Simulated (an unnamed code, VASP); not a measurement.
# One calculation of AlN, two programs

```
Al N
1.0
     3.11379    0.00000    0.00000
    -1.55690    2.69662    0.00000
     0.00000    0.00000    4.98343
Al N
2 2
Direct
  0.33333 0.66667 0.99900
  0.66667 0.33333 0.49900
  0.33333 0.66667 0.38100
  0.66667 0.33333 0.88100
```

Alike in both runs: functional PBEsol; k mesh 10 × 10 × 6; occupations gaussian, width 0.05 eV; no spin polarisation.

The unnamed code relaxed the structure, and its values are those at the end. VASP's run is a single point on that final structure, the one shown.

|  | VASP | unnamed code |
| --- | --- | --- |
| version | VASP 6.6.1 | unnamed code |
| potentials or method | VASP PAW PBE potentials, release 64 (Al, N) | scalar-relativistic, plane waves, PAW |
| plane-wave cutoff (eV) | 520 | 420 |
| valence electrons in the cell | 16 | 16 |

The unnamed code gave:

- gap on the k mesh at the Fermi level (eV): 4.09
- least direct gap on the mesh (eV): 4.09
- pressure (GPa): 0.0

Question: Estimate VASP's values.

Answer: gap on the k mesh at the Fermi level (eV): 4.11; least direct gap on the mesh (eV): 4.11; pressure (GPa): -0.1.

Caveats: the PAW data sets were made with another functional, which shifts forces and pressure a little (VASP). A k mesh can miss the band edges. PBEsol gaps usually lie below the measured ones, often by a third to a half.

Run times:

|  | unnamed code | VASP |
| --- | --- | --- |
| wall time | 27 s | not given |
| run on | 1 thread | 1 core |
| processor | Arm Neoverse N1 | Intel Xeon Platinum 8488C (Sapphire Rapids) |
| launch command | `dft run input.yaml --threads 1 --pin off --max-ram 2560MiB --backend cpu --events-out ev --progress --plain --runs-dir out` | `mpirun -np 1 vasp_std > vasp.out` |

Each time is that of a single run on a shared host, so it is rough. The unnamed code's time covers its whole relaxation, of 5 steps. The unnamed code was a development build. These times show the scale of the cost.
